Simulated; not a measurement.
TiS: computed properties

Level of theory: DFT PBE, scalar-relativistic, plane waves, PAW.

Cutoff 420 eV; k points 15×15×14 on the computed 2-atom cell (Γ-centred); Gaussian smearing, width 0.10 eV; no spin polarisation.

The structure is relaxed at this level of theory with its symmetry kept. Whether it is the stable form of this composition wasn't checked.

The structure is hexagonal, space group P-6m2 (No. 187). The conventional cell has a = 3.268 Å, b = 3.268 Å, c = 3.220 Å, α = 90.00°, β = 90.00°, γ = 120.00°. Ti (site symmetry -6m2) has 6 S at 2.48 Å as nearest neighbours. S (site symmetry -6m2) has 6 Ti at 2.48 Å as nearest neighbours.

| Item | Value |
| --- | --- |
| Volume per atom | 100.5 bohr³ |
| Formation energy from the elements' standard states (uncorrected) | -1.491 eV/atom |
| Kohn–Sham band gap | none (metal) |
| Density of states at the Fermi level | 0.32 states/eV per cell |
| Löwdin character within 0.5 eV of the Fermi level | Ti 3d 91 %, unprojected 6 % |
| Bulk modulus | 139 GPa |
| Its pressure derivative | 4.3 |
| Bader charges (e) | Ti (1 in the cell) 1.29, S (1 in the cell) -1.29 |

A ferromagnetic start lost its moments in a first run, so spin was left out; other magnetic orders weren't tried.

Timing: 11 of the runs behind this (inputs of 2 to 32 atoms) needed 5.6 to 39 s of wall time each (median 37 s), on 1 to 10 threads of Arm Neoverse V1 or Intel Xeon Platinum 8259CL (Skylake/Cascade Lake), where recorded. Some hosts were shared with other jobs. The program was a development build.
